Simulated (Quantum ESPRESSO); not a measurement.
Set up this calculation in Quantum ESPRESSO 7.5, as the native input.

```
Task                : single point
Functional          : PBEsol
Potentials or basis : GBRV 1.5 PBEsol
Cutoff              : 762 eV
Density cutoff      : 6095 eV
k mesh              : 10 × 10 × 6
Occupations         : fermi-dirac, width 0.05 eV
Spin                : no spin polarisation
Mixing beta         : 0.5
Most SCF iterations : 120
SCF threshold       : 4e-10 Ry
```

The system is TaW.

```
W Ta
1.0
     1.61413   -2.30703    0.00000
     1.61413    2.30703    0.00000
     0.00000    0.00000    4.52140
W Ta
1 1
Direct
  0.50568 0.51184 0.51071
  0.00228 0.00862 0.00728
```

The cell comes from a database or a generator and needn't be the stable form of this composition.

The cell isn't the ideal one: atoms moved at random, drawn with an rms of 0.05 Å.

The input as run:

pw.in

```
&CONTROL
  calculation = 'scf'
  prefix = 'pwscf'
  outdir = './tmp'
  pseudo_dir = './pseudo'
  tprnfor = .true.
  tstress = .true.
  disk_io = 'nowf'
/
&SYSTEM
  ibrav = 0
  nat = 2
  ntyp = 2
  ecutwfc = 56
  ecutrho = 448
  nbnd = 21
  occupations = 'smearing'
  smearing = 'fd'
  degauss = 0.00367493
/
&ELECTRONS
  conv_thr = 4d-10
  electron_maxstep = 120
  mixing_beta = 0.5
/
ATOMIC_SPECIES
W    183.8400 w_pbesol_v1.2.uspp.F.UPF
Ta   180.9479 ta_pbesol_v1.uspp.F.UPF
CELL_PARAMETERS angstrom
   1.6141287900   -2.3070255000    0.0000000000
   1.6141287900    2.3070255000    0.0000000000
   0.0000000000    0.0000000000    4.5213984100
ATOMIC_POSITIONS crystal
W      0.5056840000    0.5118420000    0.5107140000
Ta     0.0022800000    0.0086190000    0.0072800000
K_POINTS automatic
10 10 6 0 0 0
```

Potentials or basis: GBRV 1.5 PBEsol.

Run with:

```sh
$ OMP_NUM_THREADS=1 mpirun -n 2 pw.x -nk 2 -in pw.in > pw.out
```

It gave:

```
Pressure               : -5.0 GPa
Largest force          : 0.205 eV/Å
Band gap on the k mesh : none (metal or under the smearing width)
```

Wall time 2.5 min on 2 MPI ranks on Intel(R) Xeon(R) Processor @ 2.50GHz (Skylake/Cascade Lake), with other jobs on the host, peak memory 0.52 GiB a rank.
